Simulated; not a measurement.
## How far is PAW off for ZrB?

```
Zr B
1.0
     0.00000    2.32500    2.32500
     2.32500    0.00000    2.32500
     2.32500    2.32500    0.00000
Zr B
1 1
Direct
  0.00000 0.00000 0.00000
  0.50000 0.50000 0.50000
```

Atoms are numbered in the order listed.

The geometry is COD entry 9008776, unchecked; take it as a test cell.

Spin polarisation is left out, and whether a magnetic state lies lower isn't shown here.

All numbers are computed: DFT, PBE, PAW with the program's default frozen-core files, scalar-relativistic; DFT, PBE, all-electron PAW with datasets made for the crystal, scalar-relativistic; DFT, PBE, all-electron LAPW, scalar-relativistic.

For PAW: a Γ-centred 14×14×14 k mesh, Fermi–Dirac smearing of 0.05 eV, cutoff 420 eV, no spin polarisation. The crystal-made all-electron datasets (AE datasets) take a cutoff of 260 eV at this cell. LAPW targets a basis error of 0.5 meV/atom. The runs share mesh, smearing and spin set-up. Plane-wave (PAW) pressures include the program's estimate of the Pulay term.

Stress and pressure are positive in compression.

Levels count from the Fermi level.

```csv
quantity,PAW,AE datasets,LAPW
pressure (GPa),34.80,34.85,34.84
highest filled level at Γ (eV),-8.311,-8.311,-8.311
lowest empty level at Γ (eV),1.939,1.939,1.939
highest filled level at K (eV),-0.700,-0.701,-0.701
lowest empty level at K (eV),0.294,0.293,0.293
```

Time and hardware: 3 timed runs behind this (inputs of 2 atoms) took 8 to 19 s of wall time each, on one thread (processor not recorded). The program was a development build.
